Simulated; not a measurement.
Input and command of a calculation (plane waves; scalar-relativistic PAW potentials unless the input names others):

```yaml
crystal:
  lattice:
    - [6.0624807897, -3.5001749159, 6.6411715153]
    - [0.0, 7.0003498318, 6.6411715153]
    - [-6.0624807897, -3.5001749159, 6.6411715153]
  atoms:
    - { symbol: Al, position: [0.2220382982, 0.2266993193, 0.5573679264] }
    - { symbol: Al, position: [0.8843642897, 0.5682728842, 0.5468594455] }
    - { symbol: Al, position: [0.5587059843, 0.223405738, 0.2254533871] }
    - { symbol: Al, position: [0.8828745524, 0.2267843502, 0.8852807884] }
    - { symbol: Al, position: [0.2342980185, 0.5432717554, 0.2322360627] }
    - { symbol: Al, position: [0.5492417442, 0.8901081934, 0.5624345838] }
    - { symbol: Al, position: [0.9129406782, 0.9055982509, 0.1992173966] }
    - { symbol: Al, position: [0.5477386939, 0.5661278201, 0.8885519644] }
    - { symbol: Al, position: [0.2035963575, 0.9146927669, 0.9042883362] }
    - { symbol: Al, position: [0.6103877609, 0.2864738899, 0.6114551747] }
    - { symbol: Al, position: [0.2758167199, 0.621286405, 0.6121995528] }
    - { symbol: Al, position: [0.9448497324, 0.282626767, 0.2802425096] }
    - { symbol: Al, position: [0.2790751328, 0.2857205967, 0.9449785931] }
    - { symbol: Al, position: [0.6153502301, 0.6227823054, 0.2779414178] }
    - { symbol: Al, position: [0.9417730396, 0.95112748, 0.6135784645] }
    - { symbol: Al, position: [0.2751542612, 0.9534659693, 0.274337013] }
    - { symbol: Al, position: [0.9383292528, 0.599946922, 0.9371701268] }
    - { symbol: Al, position: [0.6145994077, 0.9513058639, 0.943657325] }
    - { symbol: As, position: [0.3459685391, 0.3562059786, 0.6801322643] }
    - { symbol: As, position: [0.0111270928, 0.6862838868, 0.6771067038] }
    - { symbol: As, position: [0.68039177, 0.3560048841, 0.3471808688] }
    - { symbol: As, position: [0.0129716554, 0.3396514664, 0.0141941346] }
    - { symbol: As, position: [0.3485261137, 0.6883397999, 0.3466651076] }
    - { symbol: As, position: [0.6776543027, 0.0213201025, 0.6801113082] }
    - { symbol: As, position: [0.0130607934, 0.0207667561, 0.3528481506] }
    - { symbol: As, position: [0.6771629432, 0.6861344824, 0.0109971471] }
    - { symbol: As, position: [0.3544339872, 0.0254062276, 0.0120848146] }
    - { symbol: As, position: [0.7325596381, 0.4162568672, 0.7338198902] }
    - { symbol: As, position: [0.3836053092, 0.7494232453, 0.7502404575] }
    - { symbol: As, position: [0.0694598847, 0.4032896259, 0.408943689] }
    - { symbol: As, position: [0.4101742166, 0.4018367384, 0.0707803175] }
    - { symbol: As, position: [0.7373904631, 0.7570799789, 0.3957882757] }
    - { symbol: As, position: [0.0658781837, 0.0803743062, 0.7314729043] }
    - { symbol: As, position: [0.4019601471, 0.0734548126, 0.405280114] }
    - { symbol: As, position: [0.0417497628, 0.6741785552, 0.1097967908] }
    - { symbol: As, position: [0.7345826057, 0.0756694427, 0.0697567538] }
    - { symbol: "N", position: [0.0665363298, -0.1300819389, 0.0553466994] }
  host:
    lattice:
      - [4.0416538598, 0.0, 0.0]
      - [-2.0208269299, 3.5001749159, 0.0]
      - [0.0, 0.0, 6.6411715153]
    atoms:
      - { symbol: Al, position: [0.3333333333, 0.6666666667, 0.0006951204] }
      - { symbol: Al, position: [0.6666666667, 0.3333333333, 0.5006951204] }
      - { symbol: As, position: [0.3333333333, 0.6666666667, 0.3753048796] }
      - { symbol: As, position: [0.6666666667, 0.3333333333, 0.8753048796] }
total_charge: -1
basis:
  ecutwfc: 420
  xc_grid: 2
kpoints:
  mp_grid: { grid: [1, 1, 1], shift: [0.5, 0.5, 0.5] }
hamiltonian:
  xc: pbe
scf:
  occupations: { method: gaussian, width: 0.01 }
  max_iter: 100
output:
  forces: true
  eigenvalues: true
```

```bash
dft run input.yaml --threads 4 --pin off --max-ram 10240MiB --backend cpu --events-out ev --progress --plain --runs-dir out
```

Abridged log:
```
Pseudopotentials: kind: paw
Pseudopotential: Al, paw, valence charge 3, recommended cutoff 420 eV (normal)
Pseudopotential: As, paw, valence charge 15, recommended cutoff 420 eV (normal)
Pseudopotential: N, paw, valence charge 5, recommended cutoff 420 eV (normal)
Functional definition: PBE
Crystal: 37 atoms, lattice volume = 845.544 Å³
Basis set: ecut = 420 eV, 16469 PW (Γ), exchange–correlation on 144×144×144 points (8 copies of the dense FFT grid, shifted against one another)
Bands: 202, of which v1, the nominal top of the filled ones, is band 165 counted from 1 (164 counted from 0)
Symmetry: 1 space group operations
Space group: P1 (ITA 1), of the structure as read, at distance tolerance 9.5e-5 Å
k-points: 1
Initial density: superposition of atomic densities (neutral atoms scaled as one to the charged cell's electrons: chi_scale 0, normalization atom), corrected by the library's trained network
Initial wavefunctions: pseudopotential atomic-orbital guess
Functional: x = pbe(κ = 0.804, μ = 0.21951497), c = pbe(β = 0.06672455)
SCF iter   1: F=—  HF=-97474.578793 eV  |F-HF|=—  |Δ(HF+E_count)|=         —  Δρ=6.56e-3  dr2=4.20e-1  ethr=1.77e-3  ⟨swp⟩=6.0  Hψ=780  notcnv=0  defer=18
SCF iter   2: F=—  HF=-97474.433287 eV  |F-HF|=—  |Δ(HF+E_count)|=   1.46e-1  Δρ=3.52e-3  dr2=9.96e-2  ethr=1.27e-4  ⟨swp⟩=3.0  Hψ=398  notcnv=0  defer=32
SCF iter   3: F=—  HF=-97474.389916 eV  |F-HF|=—  |Δ(HF+E_count)|=   4.34e-2  Δρ=9.36e-4  dr2=8.08e-3  ethr=3.02e-5  ⟨swp⟩=4.0  Hψ=341  notcnv=0  defer=21
automatic band count: iteration 3 solves 191 bands in place of 202: the levels show a gap, and the empty bands left out lie too high to hold charge; the band table lists the bands solved (type scf.n_extra_bands for more)
SCF iter   4: F=—  HF=-97474.387445 eV  |F-HF|=—  |Δ(HF+E_count)|=   2.47e-3  Δρ=2.97e-4  dr2=1.07e-3  ethr=2.45e-6  ⟨swp⟩=2.0  Hψ=338  notcnv=0  defer=21
SCF iter   5: F=—  HF=-97474.387649 eV  |F-HF|=—  |Δ(HF+E_count)|=   2.04e-4  Δρ=2.07e-4  dr2=4.94e-4  ethr=3.23e-7  ⟨swp⟩=2.0  Hψ=245  notcnv=0  defer=21
SCF iter   6: F=—  HF=-97474.387606 eV  |F-HF|=—  |Δ(HF+E_count)|=   4.35e-5  Δρ=5.24e-5  dr2=3.43e-5  ethr=1.50e-7  ⟨swp⟩=2.0  Hψ=245  notcnv=0  defer=21
SCF iter   7: F=—  HF=-97474.387809 eV  |F-HF|=—  |Δ(HF+E_count)|=   2.03e-4  Δρ=1.31e-5  dr2=2.25e-6  ethr=1.04e-8  ⟨swp⟩=2.0  Hψ=354  notcnv=0  defer=21
SCF iter   8: F=—  HF=-97474.387810 eV  |F-HF|=—  |Δ(HF+E_count)|=   1.63e-6  Δρ=3.70e-6  dr2=1.85e-7  ethr=6.81e-10  ⟨swp⟩=2.0  Hψ=335  notcnv=0  defer=21
SCF iter   9: F=-97474.387810 eV  HF=-97474.387810 eV  |F-HF|=4.36e-8  |Δ(HF+E_count)|=   1.78e-7  Δρ=1.61e-6  dr2=4.13e-8  ethr=3.03e-11  ⟨swp⟩=11.0  Hψ=876  notcnv=0
SCF 1 converged in 9 iterations: F = -97474.387810 eV  dr2 = 4.13e-8
SCF converged after 9 iterations
Free energy (F): -97474.387810 eV
Harris-Foulkes:  -97474.387810 eV  (|F-HF|=4.36e-8)
Internal energy: -97474.387810 eV  (E = F + TS)
E sigma→0 (E₀):  -97474.387810 eV
Fermi energy:    7.197613 eV
--- Forces (eV/Å), atoms counted from 1 ---
  atom   1  Al     0.03841079    -0.00684847     0.05313200
  atom   2  Al     0.04029713    -0.02698925     0.11716662
  atom   3  Al    -0.01380165     0.03365175     0.05194720
  atom   4  Al     0.00490745     0.00395184     0.11446185
  atom   5  Al    -0.05034973     0.03487897     0.10248815
  atom   6  Al    -0.01799242     0.13758272     0.09617780
  atom   7  Al    -0.23368266    -0.00399649     0.14297571
  atom   8  Al    -0.00959572    -0.05210120     0.10342580
  atom   9  Al     0.21871275     0.02830605     0.12903922
  atom  10  Al    -0.01941966     0.02598095     0.05920498
  atom  11  Al     0.02197671    -0.00948430     0.05286917
  atom  12  Al    -0.02422937    -0.02200907     0.05531984
  atom  13  Al     0.05547826    -0.09582879     0.05462484
  atom  14  Al    -0.04315222    -0.01342667     0.02437609
  atom  15  Al     0.04232336     0.03371501     0.06551269
  atom  16  Al    -0.00746842     0.00382121     0.06115257
  atom  17  Al    -0.06515326    -0.02392647    -0.00525425
  atom  18  Al    -0.03851675     0.09709954     0.05494035
  atom  19  As     0.01035584    -0.00171612    -0.09606001
  atom  20  As     0.02928195     0.01405170    -0.14698048
  atom  21  As    -0.00374568    -0.00330626    -0.10646579
  atom  22  As    -0.02612363     0.14043125    -0.16322879
  atom  23  As     0.04103289     0.01015870    -0.07836130
  atom  24  As    -0.03345170    -0.03430622    -0.15216634
  atom  25  As     0.06170692     0.00276153     0.00260762
  atom  26  As     0.06827868    -0.03159620    -0.16161243
  atom  27  As    -0.02880479     0.02626344     0.09164368
  atom  28  As     0.03309375     0.03112959    -0.00459814
  atom  29  As    -0.02371365     0.04636846    -0.03053537
  atom  30  As    -0.01134449     0.05901834    -0.02953026
  atom  31  As     0.03267718    -0.00765057    -0.07982499
  atom  32  As     0.07979500    -0.01640748    -0.00918763
  atom  33  As    -0.09913251     0.04118825    -0.08766243
  atom  34  As    -0.04832025    -0.06582465    -0.01221760
  atom  35  As     0.00361778    -0.11493399    -0.00593142
  atom  36  As     0.12086379    -0.00490239    -0.05030179
  atom  37  N     -0.10481926    -0.23513179    -0.21321797
```

Find the fault.

The fault is one k-point for a small cell (kpoints.mp_grid.grid: [2, 2, 2] → [1, 1, 1], the first being the value of the sound run). Setting it back cures it. The run converged all the same, with an energy at zero smearing 105 meV/atom above the reference's, largest force 0.334 eV/Å, gap on the mesh 1.71 eV, so convergence alone doesn't show that an input is right. A reference run on usual settings, whose relaxation ended at this geometry, converged, and the end of its own relaxation has largest force 0.007 eV/Å, gap on the mesh 1.45 eV.

The run took 2.6 s on 4 threads of Intel(R) Xeon(R) 6975P-C (Granite Rapids), on a shared host, peak memory 1.3 GiB.